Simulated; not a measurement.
TiS2 under changes of volume

One of the cells (19.139 Å³/atom); the others are scaled copies at fixed shape and fractional positions:

```
Ti S
1.0
     3.41200    0.00000    0.00000
    -1.70600    2.95488    0.00000
     0.00000    0.00000    5.69500
Ti S
1 2
Direct
  0.00000 0.00000 0.00000
  0.66667 0.33333 0.75000
  0.33333 0.66667 0.25000
```

| Property | Result |
| --- | --- |
| Program | unnamed code |
| Functional | LDA |
| Potentials or basis | all-electron LAPW, scalar-relativistic |
| Cutoff | 231 eV (chosen from the basis error) |
| Basis error allowed | 0.002 eV/atom |
| k mesh | 9 × 9 × 5 |
| Occupations | fermi-dirac, width 0.05 eV |
| Spin | no spin polarisation |

```tsv
volume (Å³/atom)	energy over the lowest point (meV/atom)	pressure (GPa)	largest force (eV/Å)
17.991	0.00	-0.2	0.283
18.374	3.32	-2.5	0.028
18.756	11.67	-4.5	0.208
19.139	24.56	-6.3	0.428
19.522	41.52	-7.9	0.631
19.905	62.13	-9.3	0.820
20.287	?	?	?
```

Q: What does the run at 20.287 Å³/atom give?

A: Energy over the lowest point 86.03 meV/atom; pressure -10.6 GPa; largest force 0.996 eV/Å.

Worked out: A Birch-Murnaghan fit of order 3 (a polynomial in V^(-2/3)) to the other rows has its minimum at 17.95 Å³/atom, just outside them, with B0 = V·E''(V) = 112 GPa and B' = 4.1 at fixed shape and positions, which overstates the stiffness. It gives 85.95 meV/atom at 20.287 Å³/atom, against the run's 86.03, and -dE/dV = -10.6 GPa, against -10.6.

Energies are extrapolated to zero smearing.

Timing: 7 timed runs behind this (LDA single point; inputs of 3 atoms) took 11 to 15 s of wall time each (median 12 s), on 2 threads of AMD EPYC 7R43 (Zen 3). Launch command: `dft run input.yaml --threads 2 --pin off --max-ram 6144MiB --backend cpu --events-out ev --progress --plain --runs-dir out`. The hosts were shared, and the program was a development build.
